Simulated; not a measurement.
A plane-wave DFT run (scalar-relativistic PAW potentials unless the input names others): input and command.

```yaml
crystal:
  lattice:
    - [0.0, 3.5419909135, 3.5419909135]
    - [3.5419909135, 0.0, 3.5419909135]
    - [3.5419909135, 3.5419909135, 0.0]
  atoms:
    - { symbol: Mg, position: [0.75, 0.75, 0.75] }
    - { symbol: Cu, position: [0.3754891935, 0.8735324196, 0.3754891935] }
    - { symbol: Cu, position: [0.3754891935, 0.3754891935, 0.8735324196] }
    - { symbol: Cu, position: [0.3754891935, 0.3754891935, 0.3754891935] }
    - { symbol: Cu, position: [0.8735324196, 0.3754891935, 0.3754891935] }
    - { symbol: Sn, position: [0.0, 0.0, 0.0] }
basis:
  ecutwfc: 420
kpoints:
  mp_grid: { grid: [10, 10, 10] }
hamiltonian:
  xc: pbe
scf:
  occupations: { method: fermi_dirac, width: 0.15 }
  max_iter: 60
output:
  forces: true
  eigenvalues: true
  stress: true
relax:
  adjacent_minimum: "off"
  f_tol: 0.001
  max_steps: 2
  cell: { stress_tol: 0.01 }
```

```bash
dft run input.yaml --threads 2 --pin off --max-ram 6144MiB --backend cpu --events-out ev --progress --plain --runs-dir out
```

Abridged log:
```
Basis set: ecut = 420 eV, 1807 PW (Γ), exchange–correlation on 72×72×72 points (8 copies of the dense FFT grid, shifted against one another)
Bands: 61, of which v1, the nominal top of the filled ones, is band 50 counted from 1 (49 counted from 0)
Symmetry: 24 space group operations
k-points: 47 of 1000 (time reversal used)
SCF iter   1: F=—  HF=-34449.522187 eV  |F-HF|=—  |Δ(HF+E_count)|=         —  Δρ=3.56e-3  dr2=7.80e-3  ethr=1.77e-3  ⟨swp⟩=5.7  Hψ=10263  notcnv=0  defer=51
SCF iter   2: F=—  HF=-34449.521026 eV  |F-HF|=—  |Δ(HF+E_count)|=   1.16e-3  Δρ=1.04e-3  dr2=1.14e-3  ethr=7.80e-6  ⟨swp⟩=2.0  Hψ=4795  notcnv=0  defer=53
SCF iter   3: F=—  HF=-34449.520827 eV  |F-HF|=—  |Δ(HF+E_count)|=   1.98e-4  Δρ=8.15e-4  dr2=6.13e-4  ethr=1.14e-6  ⟨swp⟩=2.6  Hψ=4250  notcnv=0  defer=53
SCF iter   4: F=—  HF=-34449.520713 eV  |F-HF|=—  |Δ(HF+E_count)|=   1.14e-4  Δρ=1.59e-4  dr2=2.52e-5  ethr=6.13e-7  ⟨swp⟩=2.0  Hψ=3470  notcnv=0  defer=53
SCF iter   5: F=—  HF=-34449.520734 eV  |F-HF|=—  |Δ(HF+E_count)|=   2.10e-5  Δρ=7.80e-5  dr2=4.65e-6  ethr=2.52e-8  ⟨swp⟩=2.0  Hψ=3915  notcnv=0  defer=53
SCF iter   6: F=—  HF=-34449.520733 eV  |F-HF|=—  |Δ(HF+E_count)|=   7.96e-7  Δρ=1.48e-5  dr2=3.23e-7  ethr=4.65e-9  ⟨swp⟩=2.6  Hψ=4372  notcnv=0  defer=53
SCF iter   7: F=—  HF=-34449.520733 eV  |F-HF|=—  |Δ(HF+E_count)|=   1.05e-8  Δρ=8.43e-6  dr2=1.43e-7  ethr=1.00e-10  ⟨swp⟩=9.0  Hψ=12245  notcnv=0
SCF iter   8: F=-34449.520733 eV  HF=-34449.520733 eV  |F-HF|=2.09e-8  |Δ(HF+E_count)|=   4.42e-8  Δρ=2.77e-6  dr2=1.62e-8  ethr=1.00e-10  ⟨swp⟩=4.9  Hψ=10228  notcnv=0
SCF 1 converged in 8 iterations: F = -34449.520733 eV  dr2 = 1.62e-8
relax step   1: F+E_penalty+E_count = -34449.52073324 eV  Δ(F+E_penalty+E_count) = +0.000e0 eV  max|allowed force component| = 2.765e-3 eV/Å  Δτ_max = 0.0000 Å  P = +0.075 GPa  Ω = 88.874 Å³  (8 SCF iters, dr2 threshold 1.00e-7 eV, accepted)
Crystal: 6 atoms, lattice volume = 88.926 Å³
Initial density: handed on by an earlier stage of this run
Initial wavefunctions: those handed on with the density
   ...
SCF iter   2: F=—  HF=-34449.520732 eV  |F-HF|=—  |Δ(HF+E_count)|=   1.32e-5  Δρ=3.85e-5  dr2=1.81e-6  ethr=2.72e-8  ⟨swp⟩=2.0  Hψ=3674  notcnv=0
SCF iter   3: F=—  HF=-34449.520723 eV  |F-HF|=—  |Δ(HF+E_count)|=   8.48e-6  Δρ=3.09e-5  dr2=1.13e-6  ethr=1.81e-9  ⟨swp⟩=2.0  Hψ=3703  notcnv=0
SCF iter   4: F=—  HF=-34449.520723 eV  |F-HF|=—  |Δ(HF+E_count)|=   1.95e-7  Δρ=8.04e-6  dr2=8.21e-8  ethr=1.13e-9  ⟨swp⟩=2.2  Hψ=3665  notcnv=0
SCF iter   5: F=—  HF=-34449.520723 eV  |F-HF|=—  |Δ(HF+E_count)|=   4.43e-9  Δρ=2.62e-6  dr2=1.15e-8  ethr=8.21e-11  ⟨swp⟩=2.0  Hψ=3979  notcnv=0
SCF iter   6: F=—  HF=-34449.520723 eV  |F-HF|=—  |Δ(HF+E_count)|=   1.63e-9  Δρ=9.27e-7  dr2=1.32e-9  ethr=1.15e-11  ⟨swp⟩=2.2  Hψ=4155  notcnv=0
SCF iter   7: F=—  HF=-34449.520723 eV  |F-HF|=—  |Δ(HF+E_count)|=  5.82e-10  Δρ=3.51e-7  dr2=1.05e-10  ethr=1.32e-12  ⟨swp⟩=2.0  Hψ=5049  notcnv=0
SCF iter   8: F=—  HF=-34449.520723 eV  |F-HF|=—  |Δ(HF+E_count)|=  7.28e-12  Δρ=8.23e-8  dr2=6.88e-12  ethr=1.00e-12  ⟨swp⟩=1.0  Hψ=2867  notcnv=0
SCF iter   9: F=-34449.520723 eV  HF=-34449.520723 eV  |F-HF|=1.46e-11  |Δ(HF+E_count)|=  7.28e-12  Δρ=1.53e-8  dr2=2.19e-13  ethr=1.00e-12  ⟨swp⟩=5.0  Hψ=11497  notcnv=0
SCF 2 converged in 9 iterations: F = -34449.520723 eV  dr2 = 2.19e-13
relax step   2: F+E_penalty+E_count = -34449.52072329 eV  Δ(F+E_penalty+E_count) = +9.951e-6 eV  max|allowed force component| = 1.617e-3 eV/Å  Δτ_max = 0.0001 Å  P = +0.015 GPa  Ω = 88.926 Å³  energy of the carried Pulay correction = -2.622e-5 eV  (9 SCF iters, accepted)
Step failed. What follows is not a result of the run: it is the report of the last solve that finished, which converged after 9 SCF iterations.
Free energy (F): -34449.520723 eV
Harris-Foulkes:  -34449.520723 eV  (|F-HF|=1.46e-11)
Internal energy: -34449.431212 eV  (E = F + TS)
E sigma→0 (E₀):  -34449.475967 eV
Entropy (-TS):   -0.089512 eV (-14.919 meV/atom)
Fermi energy:    13.958093 eV
--- Forces (eV/Å), atoms counted from 1 ---
  atom   1  Mg     0.00000000     0.00000000     0.00000000
  atom   2  Cu     0.00161713    -0.00161713     0.00161713
  atom   3  Cu     0.00161713     0.00161713    -0.00161713
  atom   4  Cu    -0.00161713    -0.00161713    -0.00161713
  atom   5  Cu    -0.00161713     0.00161713     0.00161713
  atom   6  Sn     0.00000000     0.00000000     0.00000000
--- Stress (GPa, compression-positive) ---
       -0.063860       0.000000       0.000000
        0.000000      -0.063860       0.000000
        0.000000       0.000000      -0.063860
  P = ⅓ Tr σ = -0.0639 GPa (-0.639 kbar)
End of that report.
this run last wrote the structure of step 2 to <dir>
```

Task: What is wrong with this input?

Result: The fault is too few relaxation steps (relax.max_steps: 60 → 2, the first being the value of the sound run). Setting it back cures it. The log, from which this was withheld above, says: «Error: variable-cell relaxation did not converge after 2 steps: max|allowed force component| = 1.62e-3 eV/Å (threshold 1.0e-3), largest principal stress residual = 1.55e-2 GPa on the free part of the cell (threshold 1.0e-2). Raise `relax.max_steps` over both its present limit and 2, loosen the thresholds …» The run stopped without converging. A reference run from the same start on usual settings converged, and the end of its own relaxation has pressure 0.00 GPa, largest force 0.001 eV/Å, no gap on the mesh.

The run took 15 s on 2 threads of Intel(R) Xeon(R) 6975P-C (Granite Rapids), on a shared host, peak memory 0.57 GiB.